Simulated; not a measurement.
**Calculated coordination and 17O quadrupole coupling for Ti₃O₅**

Cell: a computed structure from the Materials Project (it need not be an observed phase), atoms as given.

```cif
data_Ti3O5
_symmetry_space_group_name_H-M 'Cmcm'
_symmetry_Int_Tables_number 63
_cell_length_a 3.7715
_cell_length_b 9.8281
_cell_length_c 10.0115
_cell_angle_alpha 90.000
_cell_angle_beta 90.000
_cell_angle_gamma 90.000
loop_
_atom_site_label
_atom_site_type_symbol
_atom_site_symmetry_multiplicity
_atom_site_Wyckoff_symbol
_atom_site_fract_x
_atom_site_fract_y
_atom_site_fract_z
Ti1 Ti 4 c 0.5000 0.8006 0.2500
Ti3 Ti 8 f 0.5000 0.1302 0.0581
O7 O 4 c 0.5000 0.7709 0.7500
O9 O 8 f 0.5000 0.0521 0.8774
O13 O 8 f 0.5000 0.6827 0.4322
```

One atom of each set is listed; the run and its k-mesh use a cell of 16 atoms with edges of 5.26, 5.26, 10.01 Å.

All values are calculated (DFT, PBE, plane waves and PAW (field gradients read without the response of the frozen cores, which leaves them typically 4 to 6 % off), scalar-relativistic, 420 eV cutoff, Γ-centred 9×9×3 k-points, Fermi–Dirac smearing 0.05 eV), not measured.

Q(17O) = -25.58 mb.

**Question.** Rank these O sites by |C_Q|, smallest first.
A. O7: 4 Ti at 2.01–2.15 Å
B. O13: 4 Ti at 1.96–2.23 Å
C. O9: 3 Ti at 1.90–1.96 Å

**Answer.** B (0.503 MHz, η = 0.88), C (0.748 MHz, η = 0.98), A (1.38 MHz, η = 0.51).

The largest force is 0.3 eV/Å, so the atoms aren't at the calculated equilibrium and relaxing them would move these values. The run finds no gap above 0.1 eV (a metal, or nearly one), so the gradients can move by 10 % or more with the k-mesh. Semilocal functionals can leave a metal where correlation in the d or f shell opens a gap in the real compound, and that would change the values at and beside Ti.

Time and hardware: the run behind this (16 atoms in its input) took 29 s on one thread of Intel Xeon 6975P-C (Granite Rapids), with a peak memory of 0.84 GiB. Command: `dft run input.yaml --threads 1 --pin off --max-ram 3072MiB --backend cpu --events-out ev --progress --plain --runs-dir out`. The host was shared, so the time is rough. The program was a development build.
